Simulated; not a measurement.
**Calculated B-11 NMR of the central transition for Zn6B3HO11**

Cell: a Materials Project structure (computed, not necessarily an observed phase), taken as it stands.

Space group R3c:H (No. 161); a = 8.2968, c = 26.4085 Å, γ = 120.00°.

| site | Wyckoff | site symmetry | x | y | z |
| --- | --- | --- | --- | --- | --- |
| Zn1 | 18b | 1 | 0.8862 | 0.1668 | 0.3048 |
| Zn4 | 18b | 1 | 0.1092 | 0.8397 | 0.6958 |
| B | 18b | 1 | 0.8546 | 0.1885 | 0.4168 |
| H | 6a | 3. | 0.0000 | 0.0000 | 0.2587 |
| O21 | 6a | 3. | 0.0000 | 0.0000 | 0.2993 |
| O22 | 6a | 3. | 0.0000 | 0.0000 | 0.7049 |
| O25 | 18b | 1 | 0.6665 | 0.6879 | 0.5833 |
| O31 | 18b | 1 | 0.9295 | 0.2823 | 0.3718 |
| O34 | 18b | 1 | 0.0711 | 0.7195 | 0.6288 |

One atom of each set is listed; the run and its k-mesh use a cell of 42 atoms with edges of 10.02, 10.02, 10.02 Å.

Method: Kohn–Sham DFT, r2SCAN, plane waves and PAW, scalar-relativistic, 500 eV cutoff, Γ-centred 3×3×3 k-points, Fermi–Dirac smearing 0.02 eV.

B-11 has I = 3/2 and Q = 40.59 mb (Pyykkö 2018); at 21.1 T its Larmor frequency is ν₀ = 288.3 MHz. Only the quadrupole interaction is simulated: positions count from each site's isotropic chemical shift, and J coupling is left out, as are shift anisotropy and dipolar coupling, which fast spinning averages.

(1) What does the B-11 spectrum (fast magic-angle spinning) show for each site?

Answers

(1) 

```csv
site,first shell,C_Q (MHz),η,P_Q (MHz),δ_QIS (ppm),breadth (kHz)
B,3 O at 1.38–1.39 Å,2.50,0.01,2.50,-1.88,1.17
```

δ_QIS = −(ν_Q²/30ν₀²)[I(I+1) − 3/4](1 + η²/3) × 10⁶ ppm with ν_Q = 3|C_Q|/[2I(2I−1)]; it falls as 1/B₀² in ppm, and the breadth as 1/B₀ in kHz.

At B V_zz stands upright on the plane through its three neighbours (within 1°).

At this cell the r2SCAN pressure is -5 GPa, so with r2SCAN the cell would shrink if it were relaxed. The entry's cell may itself be off. The largest force is 0.4 eV/Å, so the atoms aren't at the calculated equilibrium and relaxing them would move these values.

The run took 5.8 min of wall time (5.8 min of CPU time) and 2 GiB at its peak, on 1 thread of Arm Neoverse V1 (aarch64; 8 cores open to the job, memory cap 2.5 GiB, no GPU), a shared host with a load of 0.6 a core.
